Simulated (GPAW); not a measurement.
# CdS (Fm-3m) in GPAW: settings compared

One crystal, CdS, is run at these levels: PBEsol, r2SCAN, TB-mBJ; tasks: equation of state, band structure, single point.

All numbers are computed with GPAW 26.7.0; they aren't measurements. Logs are shortened: lines on timing, memory, paths and dates and some standing lists are left out, and cuts for length are marked. The log counts tension as positive stress, the text compression.

### Step 1. Starting point

Symmetry: Fm-3m, No. 225, cubic system. The conventional cell has a = 5.506 Å, b = 5.506 Å, c = 5.506 Å, α = 90.00°, β = 90.00°, γ = 90.00°. Cd (site symmetry m-3m) is surrounded by 6 S at 2.75 Å. Around S (site symmetry m-3m) lie 6 Cd at 2.75 Å.

Measurements of this composition are mostly on another form, of space group No. 186.

### Step 2. Equation of state, PBEsol

File run.py:

```python
from ase import Atoms
from ase.eos import EquationOfState
from ase.io import Trajectory
from ase.units import GPa
from gpaw import GPAW, PW, setup_paths

setup_paths.insert(0, '.')

atoms = Atoms(['Cd', 'S'],
              cell=[[0.0, 2.753244, 2.753244],
                    [2.753244, 0.0, 2.753244],
                    [2.753244, 2.753244, 0.0]],
              scaled_positions=[[0.0, 0.0, 0.0],
                                [0.5, 0.5, 0.5]],
              pbc=True)

traj = Trajectory('eos.traj', 'w')
volumes, energies = [], []
for x in [0.94, 0.96, 0.98, 1.0, 1.02, 1.04, 1.06]:
    a = atoms.copy()
    a.set_cell(atoms.cell * x**(1 / 3), scale_atoms=True)
    calc = GPAW(mode=PW(600),
                xc='PBEsol',
                kpts={'size': (8, 8, 8), 'gamma': True},
                occupations={'name': 'fermi-dirac', 'width': 0.05},
                nbands=18,
                convergence={'density': 1e-05, 'energy': 1e-05},
                maxiter=150,
                txt=f'eos-{x:.2f}.txt')
    a.calc = calc
    energies.append(a.get_potential_energy(force_consistent=True))
    volumes.append(a.get_volume())
    p = -a.get_stress()[:3].mean() / GPa
    calc.write(f'eos-{x:.2f}.gpw')
    traj.write(a)
    print(f'{x:.2f} {volumes[-1]:10.4f} A^3 {energies[-1]:14.6f} eV {p:9.3f} GPa', flush=True)

v0, e0, B = EquationOfState(volumes, energies, eos='birchmurnaghan').fit()
print(f'V0 = {v0:.4f} A^3, E0 = {e0:.6f} eV, B0 = {B / GPa:.2f} GPa')
```

Potentials or basis: PAW data sets generated in the run's folder for this functional, pw.

Run with:

```console
$ gpaw-setup -f PBEsol Cd S
$ OMP_NUM_THREADS=1 python run.py
```

Log:

```text
__  _  _
 | _ |_)|_||  |
 |__||  | ||/\| - 26.7.0

Input parameters:
  mode=PW(ecut=600.0),
  convergence={'density': 1e-05, 'energy': 1e-05},
  kpts=MonkhorstPack(size=(8, 8, 8), gamma=True),
  maxiter=150,
  nbands=18,
  occupations=Occupations(name='fermi-dirac', width=0.05),
  xc=XC(name='PBEsol')

Diagonalizing LCAO Hamiltonian
Converting LCAO to pw mode

               S

       Cd

Atoms  # Å, Bohr magnetons
|   | symbol |        x |        y |        z |    initial magnetic moments |
|---|--------|----------|----------|----------|-----------------------------|
| 0 |     Cd | 0.000000 | 0.000000 | 0.000000 | ( 0.0000,  0.0000,  0.0000) |
| 1 |      S | 2.697040 | 2.697040 | 2.697040 | ( 0.0000,  0.0000,  0.0000) |

Unit cell  # Å
| periodic |        x |        y |        z |  lengths |    angles |
|----------|----------|----------|----------|----------|-----------|
|      yes | 0.000000 | 2.697040 | 2.697040 | 3.814190 | 60.000000 |
|      yes | 2.697040 | 0.000000 | 2.697040 | 3.814190 | 60.000000 |
|      yes | 2.697040 | 2.697040 | 0.000000 | 3.814190 | 60.000000 |

Number of symmetries: 48
Symmetry operations  # r_c * U_cc + t_c -> r_c
|    | kind |            matrix            |
|----|------|------------------------------|
|  0 |  σ   |  1, 0, 0,  1, 0,-1,  1,-1, 0 |
|  1 |  C2  |  1, 0, 0,  1,-1, 0,  1, 0,-1 |
|  2 |  E   |  1, 0, 0,  0, 1, 0,  0, 0, 1 |
|  3 |  σ   |  1, 0, 0,  0, 0, 1,  0, 1, 0 |
|  4 |  C4  |  1, 0,-1,  1, 0, 0,  1,-1, 0 |
|  5 |  S6  |  1, 0,-1,  1,-1, 0,  1, 0, 0 |
|  6 |  σ   |  1, 0,-1,  0, 1,-1,  0, 0,-1 |
|  7 |  C3  |  1, 0,-1,  0, 0,-1,  0, 1,-1 |
|  8 |  S6  |  1,-1, 0,  1, 0, 0,  1, 0,-1 |
|  9 |  C4  |  1,-1, 0,  1, 0,-1,  1, 0, 0 |
| 10 |  C3  |  1,-1, 0,  0,-1, 1,  0,-1, 0 |
| 11 |  σ   |  1,-1, 0,  0,-1, 0,  0,-1, 1 |
| 12 |  σ   |  0, 1, 0,  1, 0, 0,  0, 0, 1 |
| 13 |  C4  |  0, 1, 0,  0, 1,-1, -1, 1, 0 |
| 14 |  C3  |  0, 1, 0,  0, 0, 1,  1, 0, 0 |
| 15 |  S6  |  0, 1, 0, -1, 1, 0,  0, 1,-1 |
| 16 |  C2  |  0, 1,-1,  1, 0,-1,  0, 0,-1 |
| 17 |  σ   |  0, 1,-1,  0, 1, 0, -1, 1, 0 |
| 18 |  S4  |  0, 1,-1,  0, 0,-1,  1, 0,-1 |
| 19 |  C4  |  0, 1,-1, -1, 1, 0,  0, 1, 0 |
| 20 |  C3  |  0, 0, 1,  1, 0, 0,  0, 1, 0 |
| 21 |  σ   |  0, 0, 1,  0, 1, 0,  1, 0, 0 |
| 22 |  S6  |  0, 0, 1,  0,-1, 1, -1, 0, 1 |
| 23 |  C4  |  0, 0, 1, -1, 0, 1,  0,-1, 1 |
| 24 |  S4  |  0, 0,-1,  1, 0,-1,  0, 1,-1 |
| 25 |  C3  |  0, 0,-1,  0, 1,-1,  1, 0,-1 |
| 26 |  C2  |  0, 0,-1,  0,-1, 0, -1, 0, 0 |
| 27 |  S6  |  0, 0,-1, -1, 0, 0,  0,-1, 0 |
| 28 |  S4  |  0,-1, 1,  1,-1, 0,  0,-1, 0 |
| 29 |  C4  |  0,-1, 1,  0, 0, 1, -1, 0, 1 |
| 30 |  C2  |  0,-1, 1,  0,-1, 0,  1,-1, 0 |
| 31 |  σ   |  0,-1, 1, -1, 0, 1,  0, 0, 1 |
| 32 |  C3  |  0,-1, 0,  1,-1, 0,  0,-1, 1 |
| 33 |  S6  |  0,-1, 0,  0, 0,-1, -1, 0, 0 |
| 34 |  S4  |  0,-1, 0,  0,-1, 1,  1,-1, 0 |
| 35 |  C2  |  0,-1, 0, -1, 0, 0,  0, 0,-1 |
| 36 |  C2  | -1, 1, 0,  0, 1, 0,  0, 1,-1 |
| 37 |  S6  | -1, 1, 0,  0, 1,-1,  0, 1, 0 |
| 38 |  S4  | -1, 1, 0, -1, 0, 1, -1, 0, 0 |
| 39 |  C3  | -1, 1, 0, -1, 0, 0, -1, 0, 1 |
| 40 |  S6  | -1, 0, 1,  0, 0, 1,  0,-1, 1 |
| 41 |  C2  | -1, 0, 1,  0,-1, 1,  0, 0, 1 |
| 42 |  C3  | -1, 0, 1, -1, 1, 0, -1, 0, 0 |
| 43 |  S4  | -1, 0, 1, -1, 0, 0, -1, 1, 0 |
| 44 |  C2  | -1, 0, 0,  0, 0,-1,  0,-1, 0 |
| 45 |  i   | -1, 0, 0,  0,-1, 0,  0, 0,-1 |
| 46 |  σ   | -1, 0, 0, -1, 1, 0, -1, 0, 1 |
| 47 |  C2  | -1, 0, 0, -1, 0, 1, -1, 1, 0 |

BZ-sampling:
  Number of BZ points: 512
  Number of IBZ points: 29

  Monkhorst-Pack size: [8, 8, 8]
  Monkhorst-Pack shift: [0.0625, 0.0625, 0.0625]

K-points  # in reciprocal-cell coordinates
|     |                                coordinates |     weight |
|-----|--------------------------------------------|------------|
|   0 | (  0.00000000,   0.00000000,   0.00000000) | 0.00195312 |
|   1 | (  0.12500000,   0.12500000,   0.00000000) | 0.01171875 |
|   2 | (  0.12500000,   0.12500000,   0.12500000) | 0.01562500 |
|   3 | (  0.25000000,   0.12500000,   0.12500000) | 0.02343750 |
|   4 | (  0.25000000,   0.25000000,   0.00000000) | 0.01171875 |
|   5 | (  0.25000000,   0.25000000,   0.12500000) | 0.04687500 |
|   6 | (  0.25000000,   0.25000000,   0.25000000) | 0.01562500 |
|   7 | (  0.37500000,   0.25000000,  -0.37500000) | 0.04687500 |
|   8 | (  0.37500000,   0.25000000,   0.12500000) | 0.04687500 |
|   9 | (  0.37500000,   0.25000000,   0.25000000) | 0.04687500 |
| ... |                                            |            |
|  28 | (  0.50000000,   0.50000000,   0.50000000) | 0.00781250 |

Plane wave coefficients: 1363
Cutoff: 600.0 eV

Spin-components: 1 (collinear spins)
Bands:           18
Projectors:      11
Spin-degeneracy: 2
Datatype:        complex128

Parallelization:
  kpt:    1
  domain: 1
  band:   1

Density:
  Valence electrons: 18.0
  Components: 1
  Grid points: [24 24 24]
  Charge: 0.0  # |e|

Potential:
  Grid points: [24 24 24]

species:
  Cd:
    name:    Cadmium
    Z:       48.0
    valence: 12
    core:    36
    charge:  0.0  # [|e|]
    compensation charges:
      type: gauss
      rc: 0.38  # [Å]
      lmax: 2
    cutoffs:
      filter: 2.12  # [Å]
      core: 2.62  # [Å]
    projectors
    | kind |    occ | energy [eV] | rcut [Å] |
    |------|--------|-------------|----------|
    |   5s |  2.000 |      -5.696 |    1.191 |
    |   5p |  0.000 |      -1.145 |    1.228 |
    |   4d | 10.000 |     -11.735 |    1.164 |
    |    s |        |      21.516 |    1.191 |
    |    p |        |      26.066 |    1.228 |
    |    d |        |      15.476 |    1.164 |

    Using partial waves for Cd as LCAO basis

  S:
    name:    Sulfur
    Z:       16.0
    valence: 6
    core:    10
    charge:  0.0  # [|e|]
    compensation charges:
      type: gauss
      rc: 0.24  # [Å]
      lmax: 2
    cutoffs:
      filter: 1.77  # [Å]
      core: 1.66  # [Å]
    projectors
    | kind |    occ | energy [eV] | rcut [Å] |
    |------|--------|-------------|----------|
    |   3s |  2.000 |     -17.192 |    0.974 |
    |   3p |  4.000 |      -6.978 |    0.979 |
    |    s |        |      10.020 |    0.974 |
    |    p |        |      20.234 |    0.979 |
    |    d |        |       0.000 |    0.900 |

    Using partial waves for S as LCAO basis

Reference energy: -162942.509679  # eV

eigensolver:
  PPCG
  Converge bands: occupied
  niter=2

density mixing:
  MSR1-Mixer
  Pratt-step length: 0.05
  Maximum mixing coefficient: 0.75
  Old densities: 10
  SVD Regularization: 0.005
  Good broyden scale: 1.0
  Trust region scale: 1.0
  Backstep threshold: 4.0
  History deletion threshold: 6.0
  Fourier metric: weight=20.0, sigma=0.015

occupation numbers:
  Fermi-Dirac:
    width: 0.0500  # eV

poisson solver:
  ecut: 4800.0  # eV

xc functional:
  name: PBEsol with 2 nearest neighbor stencil

convergence criteria:
- Maximum integral of absolute [dens]ity change: 1e-05 electrons / valence electron
- Maximum [total energy] change in last 3 cyles: 1e-05 eV / valence electron
- Maximum integral of absolute [eigenst]ate change: 4e-08 eV^2 / valence electron
maximum number of iterations: 150

SCF iterations
|iter     | |      energy | eigst |  dens |
|---------|-|-------------|-------|-------|
|iter:   1| |   -7.354633 | -0.46 |       |
|iter:   2| |   -7.246054 | -2.29 | -1.15 |
|iter:   3| |   -6.853874 | -1.55 | -1.19 |
|iter:   4| |   -6.849377 | -3.70 | -1.77 |
|iter:   5| |   -6.848414 | -4.00 | -2.23 |
|iter:   6| |   -6.848431 | -5.78 | -3.05 |
|iter:   7| |   -6.848433c| -6.85 | -3.65 |
|iter:   8| |   -6.848434c| -7.66c| -4.59 |
|iter:   9| |   -6.848433c| -8.65c| -5.58c|

Converged in 9 steps
Energy contributions relative to reference atoms: (reference = -162942.509679)

Energy contributions:
  Kinetic:          17.596704
  Coulomb:         -15.268644
  Zero:              0.131841
  External:          0.000000
  Xc:               -9.307370
  Entropy:          -0.001928
  Spinorbit:         0.000000
  ----------------------------
  Free energy:      -6.849397
  Extrapolated:     -6.848433

dipole moment: (-17.700968, -17.700968, -17.700968)  # |e|*Ang

Fermi level: 6.266
Eigenvalues  # (at kpt = [0.000, 0.000, 0.000])
| band index |      eig [eV] | occ [0-2] |
|------------|---------------|-----------|
|          0 |        -7.020 |     2.000 |
|          1 |        -1.526 |     2.000 |
|          2 |        -1.526 |     2.000 |
|          3 |        -1.523 |     2.000 |
|          4 |        -1.523 |     2.000 |
|          5 |        -1.523 |     2.000 |
|          6 |         5.238 |     2.000 |
|          7 |         5.238 |     2.000 |
|          8 |         5.238 |     2.000 |
|          9 |         7.098 |     0.000 |
|         10 |        15.217 |     0.000 |
|         11 |        15.217 |     0.000 |
|         12 |        15.217 |     0.000 |
|         13 |        17.040 |     0.000 |
|         14 |        17.669 |     0.000 |
|         15 |        17.669 |     0.000 |
|         16 |        17.669 |     0.000 |
|         17 |        18.289 |     0.000 |

No gap
No difference between direct/indirect transitions

Stress tensor  # eV/Ang^3
|        x |        y |        z |
|----------|----------|----------|
| 0.000742 | 0.000000 | 0.000000 |
| 0.000000 | 0.000742 | 0.000000 |
| 0.000000 | 0.000000 | 0.000742 |

# Writing to eos-0.94.gpw (mode='')
```

It took 92 s on 1 thread of Arm Neoverse V2, shared host; peak memory 0.28 GiB.

Results:

```yaml
Equilibrium_volume: "19.61 Å³/atom (rough: see the caveat)"
Bulk_modulus: 85 GPa (rough)
```

Energy against volume, from the lowest point:
| volume (Å³/atom) | energy (meV/atom) |
| --- | --- |
| 19.618 | 0.00 |
| 20.036 | 2.40 |
| 20.453 | 8.96 |
| 20.871 | 19.17 |
| 21.288 | 32.63 |
| 21.705 | 48.97 |
| 22.123 | 67.80 |

Caveat: the minimum lies near or beyond the end of the volumes run.

### Step 3. Band structure, r2SCAN

File run.py:

```python
from ase import Atoms
from ase.dft.bandgap import bandgap
from ase.io import write
from ase.units import GPa
from gpaw import GPAW, PW

atoms = Atoms(['Cd', 'S'],
              cell=[[0.0, 2.753244, 2.753244],
                    [2.753244, 0.0, 2.753244],
                    [2.753244, 2.753244, 0.0]],
              scaled_positions=[[0.0, 0.0, 0.0],
                                [0.5, 0.5, 0.5]],
              pbc=True)

calc = GPAW(mode=PW(600),
            xc='MGGA_X_R2SCAN+MGGA_C_R2SCAN',
            kpts={'size': (8, 8, 8), 'gamma': True},
            occupations={'name': 'fermi-dirac', 'width': 0.05},
            nbands=18,
            convergence={'density': 1e-05, 'energy': 1e-05},
            maxiter=150,
            txt='gpaw.txt')
atoms.calc = calc
energy = atoms.get_potential_energy()
forces = atoms.get_forces()
stress = atoms.get_stress()
calc.write('gs.gpw')
write('result.traj', atoms)
print(f'Energy: {energy:.6f} eV')
print('Forces (eV/A):')
print(forces.round(4))
print('Stress (GPa):', (stress / GPa).round(3))
print('Fermi level:', round(calc.get_fermi_level(), 4), 'eV')
print(f'Gap: {bandgap(calc)[0]:.4f} eV, direct: {bandgap(calc, direct=True)[0]:.4f} eV')

path = atoms.cell.bandpath('GXWKGLUWLK,UX', npoints=60, eps=1e-4)
bs_calc = calc.fixed_density(kpts=path, symmetry='off', nbands=29,
                             convergence={'bands': 'CBM+6.0', 'eigenstates': 1e-6}, txt='bands.txt')
bs = bs_calc.band_structure()
bs.write('bs.json')
print(f'Gap on the path: {bandgap(bs_calc)[0]:.4f} eV')
```

Potentials or basis: GPAW PAW data sets (gpaw-data 1.2.1), pw.

Run with:

```console
$ OMP_NUM_THREADS=1 python run.py
```

It took 2.2 min on 1 thread of Arm Neoverse V2, shared host; peak memory 0.35 GiB.

It converged, with:

```yaml
Free_energy: -24.1694 eV
Pressure: -2.4 GPa
Band_gap_on_the_k_mesh: 0.73 eV, indirect (least direct gap 2.17 eV)
Band_gap_along_the_path: 0.73 eV, indirect (least direct gap 2.17 eV)
```

Levels at the corners of the path, in eV from the valence-band top:
| point | band 5 | band 6 | band 7 | band 8 | band 9 | band 10 | band 11 | band 12 |
| --- | --- | --- | --- | --- | --- | --- | --- | --- |
| Γ | -7.77 | -7.77 | -0.75 | -0.75 | -0.75 | 1.43 | 9.67 | 9.67 |
| X | -7.51 | -6.84 | -4.18 | -2.11 | -2.11 | 0.73 | 6.45 | 10.51 |
| W | -7.51 | -7.03 | -3.16 | -3.16 | -2.71 | 3.77 | 7.31 | 8.13 |
| K | -7.54 | -7.13 | -3.59 | -3.41 | -1.37 | 2.54 | 7.05 | 9.20 |
| Γ | -7.77 | -7.77 | -0.75 | -0.75 | -0.75 | 1.43 | 9.67 | 9.67 |
| L | -7.57 | -7.57 | -4.78 | 0.00 | 0.00 | 4.02 | 6.41 | 6.41 |
| U | -7.54 | -7.13 | -3.59 | -3.41 | -1.37 | 2.54 | 7.05 | 9.20 |
| W | -7.51 | -7.03 | -3.16 | -3.16 | -2.71 | 3.77 | 7.31 | 8.13 |
| L | -7.57 | -7.57 | -4.78 | 0.00 | 0.00 | 4.02 | 6.41 | 6.41 |
| K | -7.54 | -7.13 | -3.59 | -3.41 | -1.37 | 2.54 | 7.05 | 9.20 |
| U | -7.54 | -7.13 | -3.59 | -3.41 | -1.37 | 2.54 | 7.05 | 9.20 |
| X | -7.51 | -6.84 | -4.18 | -2.11 | -2.11 | 0.73 | 6.45 | 10.51 |

Caveat: the PAW data sets were made with another functional, which shifts forces and pressure a little. r2SCAN opens gaps a little over a GGA but as a rule still falls short of measured ones.

### Step 4. Equation of state, r2SCAN

File run.py:

```python
from ase import Atoms
from ase.eos import EquationOfState
from ase.io import Trajectory
from ase.units import GPa
from gpaw import GPAW, PW

atoms = Atoms(['Cd', 'S'],
              cell=[[0.0, 2.753244, 2.753244],
                    [2.753244, 0.0, 2.753244],
                    [2.753244, 2.753244, 0.0]],
              scaled_positions=[[0.0, 0.0, 0.0],
                                [0.5, 0.5, 0.5]],
              pbc=True)

traj = Trajectory('eos.traj', 'w')
volumes, energies = [], []
for x in [0.94, 0.96, 0.98, 1.0, 1.02, 1.04, 1.06]:
    a = atoms.copy()
    a.set_cell(atoms.cell * x**(1 / 3), scale_atoms=True)
    calc = GPAW(mode=PW(600),
                xc='MGGA_X_R2SCAN+MGGA_C_R2SCAN',
                kpts={'size': (8, 8, 8), 'gamma': True},
                occupations={'name': 'fermi-dirac', 'width': 0.05},
                nbands=18,
                convergence={'density': 1e-05, 'energy': 1e-05},
                maxiter=150,
                txt=f'eos-{x:.2f}.txt')
    a.calc = calc
    energies.append(a.get_potential_energy(force_consistent=True))
    volumes.append(a.get_volume())
    p = -a.get_stress()[:3].mean() / GPa
    calc.write(f'eos-{x:.2f}.gpw')
    traj.write(a)
    print(f'{x:.2f} {volumes[-1]:10.4f} A^3 {energies[-1]:14.6f} eV {p:9.3f} GPa', flush=True)

v0, e0, B = EquationOfState(volumes, energies, eos='birchmurnaghan').fit()
print(f'V0 = {v0:.4f} A^3, E0 = {e0:.6f} eV, B0 = {B / GPa:.2f} GPa')
```

Run with:

```console
$ OMP_NUM_THREADS=1 python run.py
```

Wall time 7.7 min (1 thread of Arm Neoverse V2, shared host); peak memory 0.95 GiB.

Results (log left out):

* Equilibrium volume: 20.26 Å³/atom (rough: see the caveat)
* Bulk modulus: 83 GPa (rough)

Energy against volume, from the lowest point:
```csv
volume (Å³/atom),energy (meV/atom)
19.618,5.20
20.036,0.22
20.453,0.00
20.871,3.98
21.288,11.73
21.705,22.84
22.123,36.90
```

Caveat: the PAW data sets were made with another functional, which shifts forces and pressure a little.

### Step 5. Single point, TB-mBJ

File run.py:

```python
from ase import Atoms
from ase.dft.bandgap import bandgap
from ase.io import write
from gpaw import GPAW, PW

atoms = Atoms(['Cd', 'S'],
              cell=[[0.0, 2.753244, 2.753244],
                    [2.753244, 0.0, 2.753244],
                    [2.753244, 2.753244, 0.0]],
              scaled_positions=[[0.0, 0.0, 0.0],
                                [0.5, 0.5, 0.5]],
              pbc=True)

calc = GPAW(mode=PW(600),
            xc='TB09',
            kpts={'size': (8, 8, 8), 'gamma': True},
            occupations={'name': 'fermi-dirac', 'width': 0.05},
            nbands=18,
            convergence={'density': 1e-05, 'energy': 1e-05},
            eigensolver='cg',
            maxiter=150,
            txt='gpaw.txt')
atoms.calc = calc
energy = atoms.get_potential_energy()
calc.write('gs.gpw')
write('result.traj', atoms)
print('Fermi level:', round(calc.get_fermi_level(), 4), 'eV')
print(f'Gap: {bandgap(calc)[0]:.4f} eV, direct: {bandgap(calc, direct=True)[0]:.4f} eV')
```

Potentials or basis: GPAW PAW data sets for LDA (gpaw-data 1.2.1), pw.

Run with:

```console
$ OMP_NUM_THREADS=1 python run.py
```

Wall time 45 s (1 thread of Arm Neoverse V2, shared host); peak memory 0.28 GiB.

It converged, with:

| Property | Result |
| --- | --- |
| Band gap on the k mesh | 1.64 eV, indirect (least direct gap 2.91 eV) |

Levels at points of the mesh, in eV from the valence-band top:
| k point | band 7 | band 8 | band 9 | band 10 | band 11 | band 12 |
| --- | --- | --- | --- | --- | --- | --- |
| (0.00, 0.00, 0.00) | -0.62 | -0.62 | -0.62 | 2.29 | 9.52 | 9.52 |
| (0.50, 0.50, 0.00) | -3.70 | -1.85 | -1.85 | 1.64 | 6.67 | 10.96 |
| (0.50, 0.50, 0.50) | -4.21 | 0.00 | 0.00 | 4.66 | 6.85 | 6.85 |

Caveat: a model potential gives levels but no total energy; the PAW data sets were made with another functional, which shifts forces and pressure a little. A k mesh can miss the band edges.

### Step 6. Summary

| task | level | potentials or basis | band path | band points | gap on the mesh (eV) |
| --- | --- | --- | --- | --- | --- |
| equation of state | PBEsol | PAW data sets generated in the run's folder for this functional, pw | - | - | - |
| band structure | r2SCAN | GPAW PAW data sets (gpaw-data 1.2.1), pw | GXWKGLUWLK,UX | 60 | 0.73 |
| equation of state | r2SCAN | GPAW PAW data sets (gpaw-data 1.2.1), pw | - | - | - |
| single point | TB-mBJ | GPAW PAW data sets for LDA (gpaw-data 1.2.1), pw | - | - | 1.64 |

Alike in all rows: no spin polarisation; cell as given; k mesh 8 × 8 × 8; cutoff (eV) 600; smearing fermi-dirac 0.05 eV.

Caveats: the PAW data sets were made with another functional, which shifts forces and pressure a little (some runs); the minimum lies near or beyond the end of the volumes run (some runs); a model potential gives levels but no total energy (some runs).

Absolute energies hang on the potentials; compare differences alone.
